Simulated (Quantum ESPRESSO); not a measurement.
# In2Se3 (P-1) in Quantum ESPRESSO: notebook, part 2 of 2

Quantum ESPRESSO 7.5.

**4. Band structure, r2SCAN**

Contents of pw.in:

```
&CONTROL
  calculation = 'scf'
  prefix = 'pwscf'
  outdir = './tmp'
  pseudo_dir = './pseudo'
  tprnfor = .true.
  tstress = .true.
  disk_io = 'low'
/
&SYSTEM
  ibrav = 0
  celldm(1) = 8
  nat = 5
  ntyp = 2
  ecutwfc = 70
  nbnd = 31
  input_dft = 'r2scan'
  occupations = 'smearing'
  smearing = 'fd'
  degauss = 0.00367493
  nosym = .true.
/
&ELECTRONS
  conv_thr = 1d-08
  electron_maxstep = 120
  mixing_beta = 0.5
/
ATOMIC_SPECIES
In   114.8180 In_ONCV_PBE-1.2.upf
Se    78.9710 Se_ONCV_PBE-1.2.upf
CELL_PARAMETERS alat
  0.9390542239424   0.0000000000000   0.0000000000000
  0.4691478329657   0.8135344824334   0.0000000000000
  0.0038833954773   0.0066928826998   2.3300508224758
ATOMIC_POSITIONS crystal
In     0.6668480600    0.6658312300    0.1896293000
In     0.3331519400    0.3341687700    0.8103707000
Se     0.6665612000    0.6688156900    0.6763452800
Se     0.3334388000    0.3311843100    0.3236547200
Se     0.0000000000    0.0000000000    0.0000000000
K_POINTS automatic
4 4 2 0 0 0
```

Contents of bands.in:

```
&CONTROL
  calculation = 'bands'
  prefix = 'pwscf'
  outdir = './tmp'
  pseudo_dir = './pseudo'
  disk_io = 'low'
  verbosity = 'high'
/
&SYSTEM
  ibrav = 0
  celldm(1) = 8
  nat = 5
  ntyp = 2
  ecutwfc = 70
  nbnd = 31
  input_dft = 'r2scan'
  occupations = 'smearing'
  smearing = 'fd'
  degauss = 0.00367493
  nosym = .true.
/
&ELECTRONS
  conv_thr = 1d-08
  electron_maxstep = 120
  mixing_beta = 0.5
  diago_full_acc = .true.
  startingwfc = 'random'
/
ATOMIC_SPECIES
In   114.8180 In_ONCV_PBE-1.2.upf
Se    78.9710 Se_ONCV_PBE-1.2.upf
CELL_PARAMETERS alat
  0.9390542239424   0.0000000000000   0.0000000000000
  0.4691478329657   0.8135344824334   0.0000000000000
  0.0038833954773   0.0066928826998   2.3300508224758
ATOMIC_POSITIONS crystal
In     0.6668480600    0.6658312300    0.1896293000
In     0.3331519400    0.3341687700    0.8103707000
Se     0.6665612000    0.6688156900    0.6763452800
Se     0.3334388000    0.3311843100    0.3236547200
Se     0.0000000000    0.0000000000    0.0000000000
K_POINTS crystal
60
 0.0000000000  0.0000000000  0.5000000000 1
 0.0000000000  0.0000000000  0.2500000000 1
 0.0000000000  0.0000000000  0.0000000000 1
 0.0625000000  0.0000000000  0.0000000000 1
 0.1250000000  0.0000000000  0.0000000000 1
 0.1875000000  0.0000000000  0.0000000000 1
 0.2500000000  0.0000000000  0.0000000000 1
 0.3125000000  0.0000000000  0.0000000000 1
 0.3750000000  0.0000000000  0.0000000000 1
 0.4375000000  0.0000000000  0.0000000000 1
 0.5000000000  0.0000000000  0.0000000000 1
 0.5000000000  0.0000000000  0.5000000000 1
 0.4444444444  0.0000000000  0.4444444444 1
 0.3888888889  0.0000000000  0.3888888889 1
 0.3333333333  0.0000000000  0.3333333333 1
 0.2777777778  0.0000000000  0.2777777778 1
 0.2222222222  0.0000000000  0.2222222222 1
 0.1666666667  0.0000000000  0.1666666667 1
 0.1111111111  0.0000000000  0.1111111111 1
 0.0555555556  0.0000000000  0.0555555556 1
 0.0000000000  0.0000000000  0.0000000000 1
 0.0000000000  0.0555555556  0.0000000000 1
 0.0000000000  0.1111111111  0.0000000000 1
 0.0000000000  0.1666666667  0.0000000000 1
 0.0000000000  0.2222222222  0.0000000000 1
 0.0000000000  0.2777777778  0.0000000000 1
 0.0000000000  0.3333333333  0.0000000000 1
 0.0000000000  0.3888888889  0.0000000000 1
 0.0000000000  0.4444444444  0.0000000000 1
 0.0000000000  0.5000000000  0.0000000000 1
 0.0000000000  0.5000000000  0.5000000000 1
 0.0000000000  0.4444444444  0.4444444444 1
 0.0000000000  0.3888888889  0.3888888889 1
 0.0000000000  0.3333333333  0.3333333333 1
 0.0000000000  0.2777777778  0.2777777778 1
 0.0000000000  0.2222222222  0.2222222222 1
 0.0000000000  0.1666666667  0.1666666667 1
 0.0000000000  0.1111111111  0.1111111111 1
 0.0000000000  0.0555555556  0.0555555556 1
 0.0000000000  0.0000000000  0.0000000000 1
 0.0555555556  0.0555555556  0.0000000000 1
 0.1111111111  0.1111111111  0.0000000000 1
 0.1666666667  0.1666666667  0.0000000000 1
 0.2222222222  0.2222222222  0.0000000000 1
 0.2777777778  0.2777777778  0.0000000000 1
 0.3333333333  0.3333333333  0.0000000000 1
 0.3888888889  0.3888888889  0.0000000000 1
 0.4444444444  0.4444444444  0.0000000000 1
 0.5000000000  0.5000000000  0.0000000000 1
 0.5000000000  0.5000000000  0.5000000000 1
 0.4500000000  0.4500000000  0.4500000000 1
 0.4000000000  0.4000000000  0.4000000000 1
 0.3500000000  0.3500000000  0.3500000000 1
 0.3000000000  0.3000000000  0.3000000000 1
 0.2500000000  0.2500000000  0.2500000000 1
 0.2000000000  0.2000000000  0.2000000000 1
 0.1500000000  0.1500000000  0.1500000000 1
 0.1000000000  0.1000000000  0.1000000000 1
 0.0500000000  0.0500000000  0.0500000000 1
 0.0000000000  0.0000000000  0.0000000000 1
```

Potentials or basis: SG15 PBE 1.2.

Started as:

```console
OMP_NUM_THREADS=1 mpirun -n 2 pw.x -nk 2 -in pw.in > pw.out
OMP_NUM_THREADS=1 mpirun -n 2 pw.x -nk 2 -in bands.in > bands.out
```

pw.out:

```text
This program is part of the open-source Quantum ESPRESSO suite
     for quantum simulation of materials; please cite
         "P. Giannozzi et al., J. Phys.:Condens. Matter 21 395502 (2009);
         "P. Giannozzi et al., J. Phys.:Condens. Matter 29 465901 (2017);
         "P. Giannozzi et al., J. Chem. Phys. 152 154105 (2020);
     in publications or presentations arising from this work. More details at

     IMPORTANT: XC functional enforced from input :
     Exchange-correlation= R2SCAN
                           (   0   0   0   0   0 497 498)
     Any further DFT definition will be discarded
     Please, verify this is what you really want

     K-points division:     npool     =       2
     Subspace diagonalization in iterative solution of the eigenvalue problem:
     a serial algorithm will be used

     G-vector sticks info
     --------------------
     sticks:   dense  smooth     PW     G-vecs:    dense   smooth      PW
     Sum        1075    1075    313                72023    72023   11325

     Using Slab Decomposition

     bravais-lattice index     =            0
     lattice parameter (alat)  =       8.0000  a.u.
     unit-cell volume          =     911.3852 (a.u.)^3
     number of atoms/cell      =            5
     number of atomic types    =            2
     number of electrons       =        44.00
     number of Kohn-Sham states=           31
     kinetic-energy cutoff     =      70.0000  Ry
     charge density cutoff     =     280.0000  Ry
     scf convergence threshold =      1.0E-08
     mixing beta               =       0.5000
     number of iterations used =            8  plain     mixing
     Exchange-correlation= R2SCAN
                           (   0   0   0   0   0 497 498)

     celldm(1)=   8.000000  celldm(2)=   0.000000  celldm(3)=   0.000000
     celldm(4)=   0.000000  celldm(5)=   0.000000  celldm(6)=   0.000000

     crystal axes: (cart. coord. in units of alat)
               a(1) = (   0.939054   0.000000   0.000000 )
               a(2) = (   0.469148   0.813534   0.000000 )
               a(3) = (   0.003883   0.006693   2.330051 )

     reciprocal axes: (cart. coord. in units 2 pi/alat)
               b(1) = (  1.064901 -0.614106 -0.000011 )
               b(2) = (  0.000000  1.229204 -0.003531 )
               b(3) = (  0.000000  0.000000  0.429175 )

     PseudoPot. # 1 for In read from file:
     In_ONCV_PBE-1.2.upf
     Pseudo is Norm-conserving, Zval = 13.0
     Generated using ONCVPSP code by D. R. Hamann
     Using radial grid of  602 points,  6 beta functions with:
                l(1) =   0
                l(2) =   0
                l(3) =   1
                l(4) =   1
                l(5) =   2
                l(6) =   2

     PseudoPot. # 2 for Se read from file:
     Se_ONCV_PBE-1.2.upf
     Pseudo is Norm-conserving, Zval =  6.0
     Generated using ONCVPSP code by D. R. Hamann
     Using radial grid of  602 points,  6 beta functions with:
                l(1) =   0
                l(2) =   0
                l(3) =   1
                l(4) =   1
                l(5) =   2
                l(6) =   2

     atomic species   valence    mass     pseudopotential
     In               13.00   114.81800     In( 1.00)
     Se                6.00    78.97100     Se( 1.00)

     No symmetry found

   Cartesian axes

     site n.     atom                  positions (alat units)
         1        In     tau(   1) = (   0.9393162   0.5429458   0.4418459  )
         2        In     tau(   2) = (   0.4727693   0.2772815   1.8882049  )
         3        Se     tau(   3) = (   0.9423371   0.5486313   1.5759189  )
         4        Se     tau(   4) = (   0.4697484   0.2715960   0.7541319  )
         5        Se     tau(   5) = (   0.0000000   0.0000000   0.0000000  )

     number of k points=    20  Fermi-Dirac smearing, width (Ry)=  0.0037
                       cart. coord. in units 2pi/alat
        k(    1) = (   0.0000000   0.0000000   0.0000000), wk =   0.0625000
        k(    2) = (   0.0000000   0.0000000  -0.2145876), wk =   0.0625000
        k(    3) = (   0.0000000   0.3073010  -0.0008827), wk =   0.1250000
        k(    4) = (   0.0000000   0.3073010  -0.2154703), wk =   0.1250000
        k(    5) = (   0.0000000  -0.6146021   0.0017654), wk =   0.0625000
        k(    6) = (   0.0000000  -0.6146021  -0.2128222), wk =   0.0625000
[... 12 lines left out ...]
        k(   19) = (  -0.5324506  -0.3075493   0.0017708), wk =   0.0625000
        k(   20) = (  -0.5324506  -0.3075493  -0.2128168), wk =   0.0625000

     Dense  grid:    72023 G-vectors     FFT dimensions: (  45,  45, 100)

     WARNING: libxc functional with ID  497 depends
      on external parameters: check the user_guide of
      QE if you need to modify them or to check their
      default values.

     WARNING: libxc functional with ID  498 depends
      on external parameters: check the user_guide of
      QE if you need to modify them or to check their
      default values.

     Initial potential from superposition of free atoms

     starting charge      43.7370, renormalised to      44.0000
     Starting wfcs are random

     Self-consistent Calculation

     iteration #  1     ecut=    70.00 Ry     beta= 0.50
     Davidson diagonalization with overlap
     ethr =  1.00E-02,  avg # of iterations = 10.7

     total energy              =    -264.14254255 Ry
     estimated scf accuracy    <      37.23695220 Ry

     iteration #  2     ecut=    70.00 Ry     beta= 0.50
     Davidson diagonalization with overlap
     ethr =  1.00E-02,  avg # of iterations =  1.0
[... 64 lines left out ...]
     total energy              =    -264.49634600 Ry
     estimated scf accuracy    <       0.00000005 Ry

     iteration # 12     ecut=    70.00 Ry     beta= 0.50
     Davidson diagonalization with overlap
     ethr =  1.24E-10,  avg # of iterations =  3.0

     End of self-consistent calculation

          k = 0.0000 0.0000 0.0000 (  8979 PWs)   bands (ev):

    -7.8618  -7.8602  -7.8602  -7.8537  -7.8460  -7.8458  -7.7257  -7.7257
    -7.7146  -7.7145  -7.5044  -6.9224  -6.4144   0.8031   2.4529   5.5474
     5.5528   5.6647   5.6728   5.8808   5.9211   5.9238   7.2211   9.1622
     9.7147  11.4577  11.4623  12.1500  12.6159  12.6233  14.7908

          k = 0.0000 0.0000-0.2146 (  8998 PWs)   bands (ev):

    -7.8604  -7.8603  -7.8586  -7.8549  -7.8459  -7.8457  -7.7258  -7.7257
    -7.7146  -7.7145  -7.4587  -7.0457  -6.3286   0.5944   3.0195   4.9656
     5.5104   5.5122   5.7543   5.7563   5.8714   5.8769   8.2639   8.7686
     9.6260  11.4040  11.4061  12.2837  12.7323  12.7428  14.6471
[... 78 lines left out ...]
          k = 0.2662-0.4608-0.2137 (  9029 PWs)   bands (ev):

    -8.2941  -8.2639  -8.0006  -7.8404  -7.7440  -7.7371  -7.7205  -7.7182
    -7.6922  -7.6769  -6.1966  -5.7391  -5.4215   0.5681   0.6735   2.6533
     2.6665   3.7448   3.9650   4.1422   5.0972   5.5950   8.3351   8.7632
    11.8120  11.8608  12.3890  13.1374  13.6331  14.3162  14.4468

          k =-0.5325 0.3071 0.0000 (  9006 PWs)   bands (ev):

    -8.3974  -8.2810  -7.8358  -7.8121  -7.7886  -7.7624  -7.7091  -7.6887
    -7.6689  -7.6642  -6.3453  -5.7446  -5.3252   0.0583   0.7847   1.8792
     3.8921   4.0428   4.3176   4.6932   5.4399   5.7341   6.3119   9.0465
    10.4600  11.9473  12.1269  12.3110  12.4540  14.0844  14.7670

          k =-0.5325 0.3071-0.2146 (  9006 PWs)   bands (ev):

    -8.4010  -8.2766  -7.8356  -7.8123  -7.7885  -7.7625  -7.7087  -7.6887
    -7.6688  -7.6642  -6.3613  -5.6954  -5.3621   0.0010   0.8878   2.0042
     3.8252   3.8664   3.9480   4.5603   5.8362   5.9141   6.7241   8.6250
    10.1044  12.1544  12.2080  12.3896  12.6028  14.3706  14.5963
[... 8 lines left out ...]
          k =-0.5325 0.6144-0.2155 (  9031 PWs)   bands (ev):

    -8.2950  -8.2641  -7.9995  -7.8402  -7.7441  -7.7371  -7.7206  -7.7181
    -7.6922  -7.6767  -6.1973  -5.7400  -5.4178   0.5638   0.6787   2.6506
     2.6613   3.7450   3.9668   4.1495   5.0991   5.5893   8.3233   8.7711
    11.8219  11.8537  12.3873  13.1286  13.6227  14.3175  14.4201

          k =-0.5325-0.3075 0.0018 (  9010 PWs)   bands (ev):

    -8.3975  -8.2812  -7.8357  -7.8121  -7.7886  -7.7625  -7.7092  -7.6887
    -7.6688  -7.6641  -6.3443  -5.7452  -5.3215   0.0602   0.7853   1.8778
     3.8889   4.0396   4.3234   4.6890   5.4374   5.7314   6.3113   9.0428
    10.4577  11.9439  12.1275  12.3046  12.4508  14.0784  14.7785

          k =-0.5325-0.3075-0.2128 (  9006 PWs)   bands (ev):

    -8.4014  -8.2765  -7.8355  -7.8123  -7.7885  -7.7625  -7.7088  -7.6887
    -7.6687  -7.6641  -6.3613  -5.6937  -5.3598   0.0028   0.8892   2.0016
     3.8279   3.8640   3.9447   4.5556   5.8339   5.9208   6.7182   8.6206
    10.0992  12.1502  12.2064  12.3803  12.6099  14.3605  14.5929

     the Fermi energy is     6.1765 ev

!    total energy              =    -264.49634601 Ry
     estimated scf accuracy    <          7.6E-09 Ry
     smearing contrib. (-TS)   =      -0.00041363 Ry
     internal energy E=F+TS    =    -264.49593238 Ry

     The total energy is F=E-TS. E is the sum of the following terms:
     one-electron contribution =    -125.83877465 Ry
     hartree contribution      =      84.81636647 Ry
     xc contribution           =     -38.85885667 Ry
     ewald contribution        =    -184.61466753 Ry

     convergence has been achieved in  12 iterations

     Forces acting on atoms (cartesian axes, Ry/au):

     atom    1 type  1   force =     0.00001753    0.00021391   -0.00278185
     atom    2 type  1   force =    -0.00001737   -0.00021465    0.00277074
     atom    3 type  2   force =    -0.00006619   -0.00009760   -0.00030339
     atom    4 type  2   force =     0.00006599    0.00009792    0.00030903
     atom    5 type  2   force =     0.00000004    0.00000042    0.00000547

     Total force =     0.003965     Total SCF correction =     0.000098

     Computing stress (Cartesian axis) and pressure

          total   stress  (Ry/bohr**3)                   (kbar)     P=       -0.95
   0.00000709   0.00000029  -0.00000012            1.04        0.04       -0.02
   0.00000029   0.00000736  -0.00000032            0.04        1.08       -0.05
  -0.00000012  -0.00000032  -0.00003387           -0.02       -0.05       -4.98

=------------------------------------------------------------------------------=
   JOB DONE.
=------------------------------------------------------------------------------=
```

Results:

```
Free energy             : -3598.6561 eV
Pressure                : -0.1 GPa
Largest force           : 0.072 eV/Å
Band gap on the k mesh  : 0.33 eV, indirect (least direct gap 0.58 eV)
Band gap along the path : 0.31 eV, indirect (least direct gap 0.58 eV)
```

Forces on the atoms (eV/Å):
```
In   0.000  0.005 -0.072
In   0.000 -0.006  0.071
Se  -0.002 -0.003 -0.008
Se   0.002  0.003  0.008
Se   0.000  0.000  0.000
```

Levels at the corners of the path, in eV from the valence-band top:
| point | band 19 | band 20 | band 21 | band 22 | band 23 | band 24 | band 25 | band 26 |
| --- | --- | --- | --- | --- | --- | --- | --- | --- |
| X | -0.24 | -0.24 | -0.12 | -0.12 | 2.27 | 2.77 | 3.63 | 5.41 |
| Γ | -0.32 | -0.12 | -0.07 | -0.07 | 1.23 | 3.17 | 3.72 | 5.46 |
| Y | -1.68 | -1.30 | -0.56 | -0.26 | 0.32 | 3.05 | 4.46 | 5.95 |
| L | -2.05 | -1.44 | -0.16 | -0.08 | 0.73 | 2.63 | 4.11 | 6.16 |
| Γ | -0.32 | -0.12 | -0.07 | -0.07 | 1.23 | 3.17 | 3.72 | 5.46 |
| Z | -1.68 | -1.30 | -0.55 | -0.26 | 0.31 | 3.05 | 4.46 | 5.95 |
| N | -2.05 | -1.43 | -0.16 | -0.09 | 0.73 | 2.63 | 4.11 | 6.16 |
| Γ | -0.32 | -0.12 | -0.07 | -0.07 | 1.23 | 3.17 | 3.72 | 5.46 |
| M | -1.67 | -1.31 | -0.56 | -0.26 | 0.32 | 3.05 | 4.46 | 5.95 |
| R | -2.05 | -1.44 | -0.16 | -0.08 | 0.72 | 2.62 | 4.10 | 6.15 |
| Γ | -0.32 | -0.12 | -0.07 | -0.07 | 1.23 | 3.17 | 3.72 | 5.46 |

Caveat: the k mesh is coarse (spacing up to 0.46 Å⁻¹), so the values aren't converged; the potentials were made for another functional, which shifts forces and pressure; spin-orbit coupling is left out, which moves the levels of the heavy elements. r2SCAN opens gaps a little over a GGA but as a rule still falls short of measured ones.

**5. The runs side by side**

| level | potentials or basis | k mesh | cutoff (eV) | form of the LDA correlation | SCF threshold | symmetry | mesh quality | gap on the mesh (eV) | pressure (GPa) | largest force (eV/Å) |
| --- | --- | --- | --- | --- | --- | --- | --- | --- | --- | --- |
| LDA | GBRV 1.5 LDA | 8 × 8 × 3 | 762 | PZ81 | 1e-09 Ry | - | not flagged | none | -2.8 | 0.13 |
| PBEsol | GBRV 1.5 PBEsol | 8 × 8 × 3 | 762 | - | 1e-09 Ry | - | not flagged | 0.16 | -1.1 | 0.12 |
| r2SCAN | SG15 PBE 1.2 | 4 × 4 × 2 | 952 | - | 1e-08 Ry | off | coarse | 0.33 | -0.1 | 0.07 |

Alike in all rows: task band structure; no spin polarisation; cell as given; smearing fermi-dirac 0.05 eV.

Caveats: some runs use coarse meshes; spin-orbit coupling is left out, which moves the levels of the heavy elements; some levels on the path didn't converge (some runs); the potentials were made for another functional, which shifts forces and pressure (some runs).

Absolute energies hang on the potentials; compare differences alone.
